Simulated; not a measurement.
ZnS with Se replacing S: Gradients around a point defect

Defect: Se replacing S, neutral cell, 32 atoms; a supercell of ZnS (space group P6_3mc) built from a structure deposited in the COD, with the ions relaxed around the defect (PBE).

Space group P3m1 (No. 156); a = 7.6454, c = 12.5200 Å, γ = 120.00°.

| site | Wyckoff | site symmetry | x | y | z |
| --- | --- | --- | --- | --- | --- |
| Zn1 | 1a | 3m. | 0.0000 | 0.0000 | 0.9920 |
| Zn2 | 3d | .m. | 0.0002 | 0.5001 | 0.0001 |
| Zn5 | 1a | 3m. | 0.0000 | 0.0000 | 0.4995 |
| Zn6 | 3d | .m. | 0.9998 | 0.4999 | 0.5012 |
| Zn9 | 3d | .m. | 0.1714 | 0.3429 | 0.2526 |
| Zn11 | 1c | 3m. | 0.6667 | 0.3333 | 0.2512 |
| Zn13 | 3d | .m. | 0.3339 | 0.1670 | 0.7491 |
| Zn14 | 1b | 3m. | 0.3333 | 0.6667 | 0.7505 |
| Se | 1a | 3m. | 0.0000 | 0.0000 | 0.1860 |
| S18 | 3d | .m. | 0.9991 | 0.4995 | 0.1872 |
| S21 | 1a | 3m. | 0.0000 | 0.0000 | 0.6868 |
| S22 | 3d | .m. | 0.0005 | 0.5002 | 0.6875 |
| S25 | 3d | .m. | 0.1674 | 0.3347 | 0.4392 |
| S27 | 1c | 3m. | 0.6667 | 0.3333 | 0.4384 |
| S29 | 3d | .m. | 0.3357 | 0.1679 | 0.9359 |
| S30 | 1b | 3m. | 0.3333 | 0.6667 | 0.9378 |

One atom of each set is listed.

Level of theory: DFT, PBE, plane waves and PAW, scalar-relativistic, 420 eV cutoff, Γ-centred 3×3×2 k-points, Fermi–Dirac smearing 0.01 eV.

Conventions: |V_zz| ≥ |V_yy| ≥ |V_xx|, η = (V_xx − V_yy)/V_zz, C_Q = eQV_zz/h.

Moments used: Q(67Zn) = 122.0 mb; Q(33S) = -69.40 mb. A dash for C_Q marks nuclei without such a moment.

The last gradient column comes from a run on the pure host: its own cell of 8 atoms at the same lattice, PBE, 10×10×3 k-points, ions relaxed with PBE. Small differences can come from the two k-meshes.

Task: List the sites by distance from the defect with their parameters.

Result: The run is not spin-polarised.

```
site  atoms alike  distance (Å)  to the next image (Å)  V_zz (10²¹ V/m²)     η  C_Q (MHz)  V_zz (η) in the pure host
  Se            1          0.00                   7.65              1.19  0.00          –              S 0.11 (0.00)
 Zn9            3          2.42                   5.85              0.49  0.38       1.44              -0.007 (0.00)
 Zn1            1          2.43                   8.02              0.91  0.00       2.69                0.15 (0.00)
 S18            3          3.82                   3.82             -1.16  0.58       1.94                0.11 (0.00)
 S29            3          3.84                   6.62              0.54  0.77     -0.907                0.18 (0.00)
 S25            3          3.87                   6.64              0.40  0.83     -0.666                0.18 (0.00)
Zn14            1          7.02                   7.02            -0.080  0.00     -0.237              -0.007 (0.00)
 S22            3          7.32                   7.32              0.20  0.87     -0.333                0.11 (0.00)
```

The nearest sites are listed, then the nearest (where missing) and the farthest of each element: 8 of 16 sites, with |V_zz| up to 0.30 on the others.

Against the pure host, among the host's own atoms, the gradient tensor moves most on S18 at 3.82 Å, by 1.10 along its most changed direction (V_zz from 0.11 to -1.16, now along another axis); on S22, the farthest listed (7.32 Å), it moves by 0.24. On S18, S29, S25 and S22 the largest value lies along another axis than in the host, so the two V_zz can't be compared directly.

The impurity has 4 Zn at 2.42–2.43 Å.

The defect repeats with the cell of 32 atoms, so it feels its images. S18, Zn14 and S22 lie about as near to a second image as to the first, so V_zz and η there (zeros too) aren't those beside a lone defect. The relaxation keeps the site symmetry 3m of the start, so the impurity can move only along its axis; a start off the site could end lower. Where η is near 1 the sign of V_zz means little.

Cost: of two timed runs behind this (inputs of 8 to 32 atoms), the shorter took 65 s of wall time and the longer 3.6 min, on one thread of Arm Neoverse N1 or Intel Xeon Platinum 8259CL (Skylake/Cascade Lake). Launch command: `dft run input.yaml --threads 1 --pin off --max-ram 3072MiB --backend cpu --events-out ev --progress --plain --runs-dir out`. The machines were shared, and the program was a development build.
